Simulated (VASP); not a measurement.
# PtAs₂: restarted molecular dynamics, 2 variants

PtAs₂, Pa-3 (no. 205), 12 atoms in the cell. PBE, molecular dynamics; PAW potentials Pt, As (PBE set).

| Restart from | Temperature at the end (K) | The same without a restart (K) | Potential energy at the end (eV/atom) | The same without a restart (eV/atom) | Electronic steps in the first step after the restart | Time (s) |
|---|---|---|---|---|---|---|
| CONTCAR with velocities, WAVECAR read | 1581.0 | 1581.0 | -5.59570 | -5.59568 | 4 | 361 |
| CONTCAR with velocities, no WAVECAR | 1581.0 | 1581.0 | -5.59569 | -5.59568 | 16 | 403 |

Limits: 180 fs of 12 atoms are too short for converged averages.

## Input of the first row

INCAR.step1:
```
GGA      = PE             # functional
PREC     = Normal         # precision mode
ENCUT    = 230            # plane-wave cutoff, eV
EDIFF    = 1E-6           # SCF threshold, eV
NELMIN   = 4            
NELM     = 60             # most SCF steps
ALGO     = Fast           # electronic algorithm
LREAL    = Auto         
LASPH    = True           # aspherical terms in the spheres
ISMEAR   = -1             # smearing method
SIGMA    = 0.069          # smearing width, eV
ISYM     = 0            
LWAVE    = True           # write WAVECAR
LCHARG   = False          # write CHGCAR
IBRION   = 0              # ionic algorithm
NSW      = 30             # ionic steps
POTIM    = 3.0            # step
TEBEG    = 1600         
ISIF     = 2              # what is computed and relaxed
RANDOM_SEED= 48636 0 0    
MDALGO   = 4            
NHC_NCHAINS= 3            
NHC_PERIOD= 30           
KPAR     = 2             
```

INCAR.step2, as INCAR.step1 but for:
```
- LWAVE = True
+ LWAVE = False
```

KPOINTS:
```
k-points
0
Monkhorst-Pack
  2 2 2
```

POSCAR.step1:
```
As2Pt
1.0
    5.9665000000      0.0000000000      0.0000000000
    0.0000000000      5.9665000000      0.0000000000
    0.0000000000      0.0000000000      5.9665000000
Pt As
4 8
Direct
    0.0000000000      0.5000000000      0.5000000000
    0.5000000000      0.5000000000      0.0000000000
    0.5000000000      0.0000000000      0.5000000000
    0.0000000000      0.0000000000      0.0000000000
    0.3830000000      0.1170000000      0.8830000000
    0.1170000000      0.8830000000      0.3830000000
    0.8830000000      0.3830000000      0.1170000000
    0.6170000000      0.6170000000      0.6170000000
    0.6170000000      0.8830000000      0.1170000000
    0.8830000000      0.1170000000      0.6170000000
    0.1170000000      0.6170000000      0.8830000000
    0.3830000000      0.3830000000      0.3830000000
```

Commands (each step's output is kept before the next begins):
```
cat potpaw_PBE.64/Pt/POTCAR potpaw_PBE.64/As/POTCAR > POTCAR
cp INCAR.step1 INCAR
cp POSCAR.step1 POSCAR
mpirun -np 2 vasp_std > vasp.out
cp CONTCAR POSCAR
cp INCAR.step2 INCAR
mpirun -np 2 vasp_std > vasp.out
```

Changes of the last row against the first:
```
(step 1)
- LWAVE = True
+ LWAVE = False
```

VASP 6.6.1 took 361 s on 2 cores (Intel Xeon Platinum 8259CL @ 2.50GHz (Skylake/Cascade Lake)), a shared host.
